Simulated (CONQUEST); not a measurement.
TaP: single point with PBE

The system is TaP.

```xyz
8
Lattice="3.3250 0.0000 0.0000 0.0000 3.3250 0.0000 0.0000 0.0000 11.4014" Properties=species:S:1:pos:R:3 pbc="T T T"
Ta    0.0000    0.0000    8.5463
Ta    1.6625    1.6625    2.8456
Ta    0.0000    1.6625   11.3967
Ta    1.6625    0.0000    5.6960
P     0.0000    0.0000    1.8974
P     1.6625    1.6625    7.5981
P     0.0000    1.6625    4.7477
P     1.6625    0.0000   10.4484
```

The cell is a database's computed one.

- Program: CONQUEST 1.3
- Task: single point
- Functional: PBE
- Potentials or basis: PseudoDojo NC PBE, SZP, grid cutoff 120 Ha
- k mesh: 8 × 8 × 3
- Occupations: fermi-dirac, width 0.05 eV
- Spin: no spin polarisation
- Solver: diagonalisation
- SCF tolerance: 1e-06

| Quantity | Value |
| --- | --- |
| Pressure | 4.6 GPa |
| Largest force | 0.020 eV/Å |
| Band gap on the k mesh | none (metal or under the smearing width) |
| Mulliken charges | Ta +0.52; P -0.52 e |

Forces on the atoms (eV/Å):
```
Ta   0.000  0.000 -0.011
Ta   0.000  0.000 -0.011
Ta   0.000  0.000 -0.011
Ta   0.000  0.000 -0.011
P    0.000  0.000  0.020
P    0.000  0.000  0.020
P    0.000  0.000  0.020
P    0.000  0.000  0.020
```

Stress tensor (GPa, compression positive):
```
5.13 0.00 0.00
0.00 5.13 0.00
0.00 0.00 3.41
```

Run time: 99 s on 1 thread of Intel(R) Xeon(R) Platinum 8488C (Sapphire Rapids), on a shared host, peak memory 0.89 GiB.

Caveat: the atomic basis is small; Mulliken charges move with the basis; the basis of atomic orbitals isn't converged, which shifts pressures, moduli and gaps. The run has no spin-orbit coupling, so splittings on Ta are missing.
